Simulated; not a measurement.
## Electric field gradients in Na6S2ClO8F

The cell is a structure deposited in the COD, ions relaxed with PBE at fixed cell.

```cif
data_Na6S2ClO8F
_symmetry_space_group_name_H-M 'Fm-3m'
_symmetry_Int_Tables_number 225
_cell_length_a 10.1500
_cell_length_b 10.1500
_cell_length_c 10.1500
_cell_angle_alpha 90.000
_cell_angle_beta 90.000
_cell_angle_gamma 90.000
loop_
_atom_site_label
_atom_site_type_symbol
_atom_site_symmetry_multiplicity
_atom_site_Wyckoff_symbol
_atom_site_fract_x
_atom_site_fract_y
_atom_site_fract_z
Na Na 24 e 0.2484 0.5000 0.5000
S S 8 c 0.2500 0.2500 0.2500
Cl Cl 4 a 0.0000 0.0000 0.0000
O O 32 f 0.1649 0.1649 0.1649
F F 4 b 0.5000 0.5000 0.5000
```

One atom of each set is listed; the run and its k-mesh use a cell of 18 atoms with edges of 7.18, 7.18, 7.18 Å.

Level of theory: DFT, r2SCAN, plane waves and PAW, scalar-relativistic, 500 eV cutoff, Γ-centred 4×4×4 k-points, Fermi–Dirac smearing 0.02 eV.

V_zz is the principal component of the electric field gradient with the largest magnitude, η = (V_xx − V_yy)/V_zz and C_Q = eQV_zz/h.

23Na: I = 3/2, Q = 104.0 mb; S-33: I = 3/2, Q = -69.40 mb; Cl-37: I = 3/2, Q = -63.93 mb; ¹⁷O: I = 5/2, Q = -25.58 mb. Q values from Pyykkö, Mol. Phys. 116, 1328 (2018).

```
site  atoms                                        first shell  V_zz (10²¹ V/m²)     η  C_Q (MHz)
  Na      6  1 Cl at 2.52 Å; also 4 O at 2.51 Å, 1 F at 2.55 Å             -0.60  0.00      -1.50
   S      2                                      4 O at 1.50 Å              0.00     –          0
  Cl      1                                     6 Na at 2.52 Å              0.00     –          0
   O      8                 1 S at 1.50 Å; also 3 Na at 2.51 Å             13.32  0.00      -8.24
   F      1                                     6 Na at 2.55 Å              0.00     –          –
```

An axis of threefold or higher order runs through Na and O, so V_zz lies along it and η is zero. S, Cl and F sit on a cubic site, where every gradient vanishes.

F has no stable isotope with a ground-state quadrupole moment in the table, so no C_Q is given.

The largest force is 0.7 eV/Å, so the atoms aren't at the calculated equilibrium and relaxing them would move these values.

The run behind this (18 atoms in its input) took 42 s (wall time) on one thread of Arm Neoverse V1. The command was `dft run input.yaml --threads 1 --pin off --max-ram 2560MiB --backend cpu --events-out ev --progress --plain --runs-dir out`. The host was shared with other jobs. The program was a development build.
